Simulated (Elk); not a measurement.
**TlBr under changes of volume**

One of the cells (38.075 Å³/atom); the others are scaled copies at fixed shape and fractional positions:

```
Tl Br
1.0
     0.00000    3.36418    3.36418
     3.36418    0.00000    3.36418
     3.36418    3.36418    0.00000
Tl Br
1 1
Direct
  0.00000 0.00000 0.00000
  0.50000 0.50000 0.50000
```

The cell comes from a database or a generator and needn't be the stable form of this composition.

* Program: Elk 11.2.3 (patched build)
* Functional: PBE
* Potentials or basis: APW+lo converged
* rgkmax: 10
* k mesh: 7 × 7 × 7
* Occupations: fermi-dirac, width 0.05 eV
* Spin: no spin polarisation

```tsv
volume (Å³/atom)	energy over the lowest point (meV/atom)	gap on the mesh (eV)
35.088	22.74	2.25
35.835	?	?
36.582	7.70	2.38
38.075	0.86	2.49
38.821	0.00	2.54
39.568	0.57	2.59
```

Q: What does the run at 35.835 Å³/atom give?

A: Energy over the lowest point 14.06 meV/atom; gap on the mesh 2.32 eV.

Worked out: A Birch-Murnaghan fit of order 3 (a polynomial in V^(-2/3)) to the other rows has its minimum at 38.88 Å³/atom with B0 = V·E''(V) = 16.1 GPa and B' = 4.9. It gives 14.07 meV/atom at 35.835 Å³/atom, against the run's 14.06. A straight line through the other rows of the gap, of slope 2.82 eV per unit of ln V (its deformation potential), gives 2.32 eV, against the run's 2.32.

Energies are extrapolated to zero smearing.

Caveats: spin-orbit coupling is left out, which as a rule narrows the gap of such compounds by several tenths of an eV; an odd mesh through Γ misses points on the zone boundary, where band edges often lie.

Cost: 6 timed runs behind this (PBE equation of state; inputs of 2 atoms) took 18 to 21 s of wall time each (median 20 s), on 4 threads of Intel Xeon 6975P-C (Granite Rapids). Launch command: `OMP_NUM_THREADS=4 elk`. The hosts were shared with other jobs.
